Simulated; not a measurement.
**YbAl3: the effect of functional**

The system is YbAl3.

```
CELL_PARAMETERS angstrom
4.32053 0.00000 0.00000
0.00000 4.32053 0.00000
0.00000 0.00000 4.32053
ATOMIC_POSITIONS crystal
Yb 0.00000 0.00000 0.00000
Al 0.50000 0.00000 0.50000
Al 0.50000 0.50000 0.00000
Al 0.00000 0.50000 0.50000
```

The cell comes from a database or a generator and needn't be the stable form of this composition.

The cell isn't the ideal one: volume scaled by 1.02.

Alike in all runs:

| Property | Result |
| --- | --- |
| Program | unnamed code |
| Task | single point |
| Potentials or basis | built-in PAW |
| k mesh | 6 × 6 × 6 |
| Occupations | fermi-dirac, width 0.05 eV |
| Spin | collinear spin, ferromagnetic start |
| Starting moments | [1.0, 0.0, 0.0, 0.0] μB |

```tsv
functional	cutoff	pressure (GPa)
LDA	420 eV (not typed: the program's choice for these potentials)	-7.9
PBEsol	420 eV (not typed: the program's choice for these potentials)	?
r2SCAN	500 eV (not typed: the program's choice for these potentials)	-5.4
```

**Question.** What does the run with functional PBEsol give?

**Answer.** Pressure -6.0 GPa.

Caveats: the PAW data sets come from PBE, with cores solved anew for the run's functional, which leaves a small shift of forces and pressure; the starting moments weren't kept; the magnetic or orbital state may not be the lowest (some runs).

Wall times with 4 atoms in the input: PBEsol single point, 2.8 s on 2 threads of Arm Neoverse V2; LDA single point, 6.4 s on one thread of Intel Xeon at 2.3 GHz; r2SCAN single point, 9.5 s on 2 threads of Arm Neoverse V2. This isn't a like-for-like benchmark. The hosts were shared with other jobs. The program was a development build.
